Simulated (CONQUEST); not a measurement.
ZnSe (Stilleite):

```
Se Zn
1.0
     4.00760    0.00000    0.00000
     0.00000    4.00760    0.00000
     0.00000    0.00000    5.66760
Se Zn
2 2
Cartesian
  2.0023 4.0012 4.2554
  4.0061 1.9974 1.4216
  1.9996 2.0027 2.7832
  4.0034 4.0065 5.6170
```

The cell isn't the ideal one: atoms moved at random, drawn with an rms of 0.05 Å.

Base run:

| Item | Value |
| --- | --- |
| Program | CONQUEST 1.3 |
| Functional | PBE |
| Potentials or basis | PseudoDojo NC PBE, DZP, multi-site functions of range 6.5 bohr, grid cutoff 120 Ha |
| k mesh | 7 × 7 × 5 |
| Occupations | fermi-dirac, width 0.05 eV |
| Spin | no spin polarisation |

Its results: band gap on the k mesh 1.72 eV; pressure 4.6 GPa; largest force 0.336 eV/Å.

The run is repeated on the same cell with these changes: potentials or basis from PseudoDojo NC PBE, DZP, multi-site functions of range 6.5 bohr, grid cutoff 120 Ha to PseudoDojo NC PBE, DZ, grid cutoff 120 Ha. What comes out?

Band gap on the k mesh 1.10 eV; pressure 6.3 GPa; largest force 0.375 eV/Å.

Caveats: an odd mesh through Γ misses points on the zone boundary, where band edges often lie; the basis of atomic orbitals isn't converged, which shifts pressures, moduli and gaps; multi-site functions contract the basis, which raises the energy a little and makes forces and stress less exact (some runs); the atomic basis is small (some runs).

Cost: of two timed runs behind this (PBE single point), the shorter took 20 s of wall time and the longer 43 s, on one thread of Intel Xeon 6975P-C (Granite Rapids). Launch command: `Conquest`. The hosts were shared, so the times are rough.
